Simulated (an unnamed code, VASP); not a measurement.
Two plane-wave programs on Cu2O (Cuprite)

File INCAR:

```
ALGO = Normal
EDIFF = 1E-6
EDIFFG = -0.02
ENCUT = 600
GGA = PS
IBRION = 2
ISIF = 3
ISMEAR = -1
IVDW = 12
LASPH = True
LCHARG = False
LREAL = False
LWAVE = False
NELM = 60
NSW = 60
PREC = Accurate
SIGMA = 0.05
```

KPOINTS

```
k-points
0
Gamma
  6 6 6
```

POSCAR

```
Cu2O
1.0
    4.2600000000      0.0000000000      0.0000000000
    0.0000000000      4.2600000000      0.0000000000
    0.0000000000      0.0000000000      4.2600000000
Cu O
4 2
Direct
    0.7500000000      0.2500000000      0.7500000000
    0.7500000000      0.7500000000      0.2500000000
    0.2500000000      0.7500000000      0.7500000000
    0.2500000000      0.2500000000      0.2500000000
    0.5000000000      0.5000000000      0.5000000000
    0.0000000000      0.0000000000      0.0000000000
```

File input.yaml:

```yaml
crystal:
  lattice:
    - [4.26, 0.0, 0.0]
    - [0.0, 4.26, 0.0]
    - [0.0, 0.0, 4.26]
  atoms:
    - { symbol: Cu, position: [0.75, 0.25, 0.75] }
    - { symbol: Cu, position: [0.75, 0.75, 0.25] }
    - { symbol: Cu, position: [0.25, 0.75, 0.75] }
    - { symbol: Cu, position: [0.25, 0.25, 0.25] }
    - { symbol: O, position: [0.5, 0.5, 0.5] }
    - { symbol: O, position: [0.0, 0.0, 0.0] }
hamiltonian:
  xc: pbesol
  pseudopotentials: { kind: paw }
  dispersion: d3bj
kpoints:
  mp_grid: { grid: [6, 6, 6] }
scf:
  occupations: { method: fermi_dirac, width: 0.05 }
output:
  forces: true
  stress: true
relax:
  f_tol: 0.01
  max_steps: 40
  cell: { stress_tol: 0.05 }
```

Alike in both runs: task relaxation of cell and atoms; functional PBEsol; dispersion D3(BJ); k mesh 6 × 6 × 6; occupations fermi-dirac, width 0.05 eV; no spin polarisation.

|  | VASP | unnamed code |
| --- | --- | --- |
| version | VASP 6.6.1 | unnamed code |
| potentials or method | VASP PAW PBE potentials, release 64 (Cu, O) | unnamed-code PAW |
| plane-wave cutoff (eV) | 600 | 420 |
| valence electrons in the cell | 56 | 88 |

VASP gave:

```
relaxed volume (Å³/atom)                                     : 12.29
relaxed cell length with the largest relative difference (Å) : 4.193
energy change over the relaxation (meV/atom)                 : -12
```

Q: Which values does the unnamed code return?

A: Relaxed volume (Å³/atom): 12.21; relaxed cell length with the largest relative difference (Å): 4.185; energy change over the relaxation (meV/atom): -15.

The two sets of potentials don't hold the same shells in valence.

Caveats: the PAW data sets were made with another functional, which shifts forces and pressure a little (VASP); the plane-wave basis is chosen anew once the cell has moved, so the energies of steps on either side of that aren't comparable (unnamed code); the pressure holds a Pulay correction of +0.4 GPa for the finite cutoff (unnamed code); the PAW data sets come from PBE, with cores solved anew for the run's functional, which leaves a small shift of forces and pressure (unnamed code). A k mesh can miss the band edges.

Cost of the runs:

- unnamed code: 29 s of wall time on 2 threads of an Intel Xeon at 2.5 GHz (Skylake/Cascade Lake), started by `dft run input.yaml --threads 2 --pin off --max-ram 5632MiB --backend cpu --events-out ev --progress --plain --runs-dir out`.

Each run was timed once on a host shared with other jobs, which can slow it. The unnamed code's time covers its whole relaxation, of 7 steps. The unnamed code was a development build. These times show the scale of the cost.
